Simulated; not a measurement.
**ZnSe (F-43m), random displacements**

Level of theory: DFT r2SCAN, scalar-relativistic, plane waves, PAW. Cutoff 500 eV, Γ-centred 6×6×6 k-points, Gaussian smearing of 0.05 eV. No spin polarisation. Energies are free energies at this smearing, counted from the undisturbed cell; pressure is positive in compression.

The undisturbed cell (as given, not relaxed at this level):

```
Zn Se
1.0
     5.66760    0.00000    0.00000
     0.00000   -5.66760    0.00000
     0.00000    0.00000   -5.66760
Zn Se
4 4
Direct
  0.00000 0.50000 0.50000
  0.50000 0.00000 0.50000
  0.50000 0.50000 0.00000
  0.00000 0.00000 0.00000
  0.75000 0.75000 0.75000
  0.25000 0.25000 0.75000
  0.25000 0.75000 0.25000
  0.75000 0.25000 0.25000
```

The atoms are displaced (Å, in the unstrained cell):

| atom | ux | uy | uz |
| --- | --- | --- | --- |
| Zn1 | -0.075 | -0.006 | -0.050 |
| Zn2 | 0.010 | 0.028 | -0.015 |
| Zn3 | 0.041 | 0.025 | 0.135 |
| Zn4 | 0.012 | 0.046 | -0.025 |
| Se5 | -0.011 | -0.021 | 0.009 |
| Se6 | -0.035 | 0.026 | -0.036 |
| Se7 | 0.087 | 0.013 | -0.086 |
| Se8 | -0.029 | -0.112 | 0.069 |

Strain (Voigt, engineering shear): (0.0021, 0.0102, -0.0264, -0.0251, 0.0063, -0.0027).

Problem. What are the energy change, the stress and the forces?

Solution. ΔE = 34.9 meV/atom; stress (xx, yy, zz, yz, xz, xy; compression positive) (1.12, 0.81, 2.06, 1.69, -1.33, -0.41) GPa; gap on the mesh 1.78 eV.
| atom | Fx (eV/Å) | Fy | Fz |
| --- | --- | --- | --- |
| Zn1 | 0.68 | 0.12 | 0.34 |
| Zn2 | 0.22 | -0.83 | 0.10 |
| Zn3 | -0.41 | -0.35 | -0.42 |
| Zn4 | 0.22 | -0.13 | -0.51 |
| Se5 | 0.07 | -0.23 | -0.23 |
| Se6 | -0.13 | 0.00 | 0.41 |
| Se7 | -0.85 | 0.41 | 0.78 |
| Se8 | 0.20 | 1.01 | -0.47 |

Cost: 1 run of about 1.5 core-minutes, on AMD EPYC 9R45 (Zen 5) (shared hosts).